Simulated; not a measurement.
The system is LaScGe.

```
La Ge Sc
1.0
    -2.18642    2.18642    8.18344
     2.18642   -2.18642    8.18344
     2.18642    2.18642   -8.18344
La Ge Sc
2 2 2
Direct
  0.32279 0.32279 0.00000
  0.67721 0.67721 0.00000
  0.11855 0.11855 0.00000
  0.88145 0.88145 0.00000
  0.50000 0.00000 0.50000
  0.00000 0.50000 0.50000
```

The cell comes from a database or a generator and needn't be the stable form of this composition.

* Program: an electronic-structure code
* Task: single point
* Functional: PBE
* Potentials or basis: built-in PAW
* Cutoff: 420 eV (not typed: the program's choice for these potentials)
* k mesh: 9 × 9 × 9
* Occupations: fermi-dirac, width 0.05 eV
* Spin: no spin polarisation

On this cell: pressure -0.4 GPa; largest force 0.097 eV/Å; band gap on the k mesh none (metal or under the smearing width).

The same run follows on a disturbed copy (atoms moved at random, drawn with an rms of 0.05 Å):

```xyz
6
Lattice="-2.1864 2.1864 8.1834 2.1864 -2.1864 8.1834 2.1864 2.1864 -8.1834" Properties=species:S:1:pos:R:3 pbc="T T T"
La   -0.0580    0.0506    5.2358
La   -0.0353    0.0240   11.0657
Ge   -0.0371    0.0380    1.9219
Ge    0.0015   -0.0312   14.3960
Sc   -0.0069    2.2238    0.0145
Sc    2.1670   -0.0284    0.0017
```

Problem. What does the disturbed cell give?

Solution. The energy (extrapolated to zero smearing) moves by +6.2 meV/atom; pressure -0.4 GPa; largest force 0.391 eV/Å; band gap on the k mesh none (metal or under the smearing width).

Forces on the atoms (eV/Å):
```
La   0.180 -0.249  0.243
La  -0.009  0.025 -0.075
Ge   0.055 -0.084  0.048
Ge  -0.153  0.242  0.078
Sc  -0.110 -0.280 -0.155
Sc   0.037  0.345 -0.138
```

Stress tensor (GPa, compression positive):
```
-0.16 -0.05  0.04
-0.05 -0.17 -0.10
 0.04 -0.10 -0.93
```

Run times: of two timed runs behind this (PBE single point; inputs of 6 atoms), the shorter took 14 s of wall time and the longer 1.7 min, on 2 threads of Intel Xeon at 2.6 GHz (Ice Lake). Launch command: `dft run input.yaml --threads 2 --pin off --max-ram 5120MiB --backend cpu --events-out ev --progress --plain --runs-dir out`. The hosts were shared, and the program was a development build.
